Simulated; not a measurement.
Theory: DFT, PBE, PAW with the program's default frozen-core files, scalar-relativistic.

Each compound is held at the geometry listed; prototypes and MP cells needn't be known phases (conventional cell, sites, settings):

SnO: Fm-3m, a = 5.12 Å, b = 5.12 Å, c = 5.12 Å, α = 90.00°, β = 90.00°, γ = 90.00°; Sn 4a (0.000 0.000 0.000), O 4b (0.500 0.000 0.000); rocksalt type, relaxed by us; 14×14×14 k mesh, smearing 0.03 eV, no spin
CdO: Fm-3m, a = 4.70 Å, b = 4.70 Å, c = 4.70 Å, α = 90.00°, β = 90.00°, γ = 90.00°; Cd 4a (0.000 0.000 0.000), O 4b (0.500 0.000 0.000); COD 9006671, reported; 11×11×11 k mesh, smearing 0.02 eV, no spin
MnO: Fm-3m, a = 4.44 Å, b = 4.44 Å, c = 4.44 Å, α = 90.00°, β = 90.00°, γ = 90.00°; Mn 4a (0.000 0.000 0.000), O 4b (0.500 0.000 0.000); rocksalt type, relaxed by us; 13×13×13 k mesh, smearing 0.05 eV, cell moment 4.7 μB from parallel starts
NiO: Fm-3m, a = 4.22 Å, b = 4.22 Å, c = 4.22 Å, α = 90.00°, β = 90.00°, γ = 90.00°; Ni 4a (0.000 0.000 0.000), O 4b (0.500 0.000 0.000); rocksalt type, relaxed by us; 16×16×16 k mesh, smearing 0.03 eV, cell moment 1.8 μB from parallel starts
ZrO: Fm-3m, a = 4.62 Å, b = 4.62 Å, c = 4.62 Å, α = 90.00°, β = 90.00°, γ = 90.00°; Zr 4a (0.000 0.000 0.000), O 4b (0.500 0.000 0.000); COD 9008779, reported; 10×10×10 k mesh, smearing 0.02 eV, no spin

Semilocal functionals give too small gaps and can close them; gaps under 0.4 eV may also close off the mesh.

Spin–orbit coupling is left out, though it moves levels of the heavy atoms by tenths of an eV or more.

The table gives the Bader charge on O.

```
   compound   charge      gap
SnO (Fm-3m)        ?  0.12 eV
CdO (Fm-3m)  -1.18 e     none
MnO (Fm-3m)  -1.37 e     none
NiO (Fm-3m)  -1.15 e     none
ZrO (Fm-3m)        ?     none
```

(1) Give the missing entry: row "ZrO (Fm-3m)", column "charge".

(2) Fill in "charge" for the row "SnO (Fm-3m)".

## Answers

(1) -1.55 e.

(2) -1.25 e.

Time and hardware: 5 timed runs behind this (inputs of 2 atoms) took 11 to 23 s of wall time each (median 13 s), on one thread (processor not recorded). The program was a development build.
